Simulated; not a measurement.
BaHg: equation of state with PBEsol+D3(BJ)

The system is BaHg.

```
Hg Ba
1.0
     4.17876    0.00000    0.00000
     0.00000    4.17876    0.00000
     0.00000    0.00000    4.17876
Hg Ba
1 1
Direct
  0.50000 0.50000 0.50000
  0.00000 0.00000 0.00000
```

The cell comes from a database or a generator and needn't be the stable form of this composition.

- Program: an electronic-structure code
- Task: equation of state
- Functional: PBEsol
- Dispersion: D3(BJ)
- Potentials or basis: all-electron LAPW, relativistic spinors
- Basis error allowed: 0.001 eV/atom
- k mesh: 5 × 5 × 5
- Occupations: methfessel-paxton, width 0.2 eV
- Spin: spin-orbit coupling, no magnetisation

```yaml
Equilibrium_volume: "31.96 Å³/atom (rough: see the caveat)"
Bulk_modulus: 36 GPa (rough)
```

Energy against volume, from the lowest point:
```
volume (Å³/atom)  energy (meV/atom)
          34.296               0.00
          35.025              10.90
          35.755              23.94
          36.485              38.85
          37.215              55.40
          37.944              73.38
          38.674              92.58
```

All runs of the series together: 3.8 min on 1 thread of Arm Neoverse V2, with other jobs on the host.

Caveat: the minimum lies near or beyond the end of the volumes run.
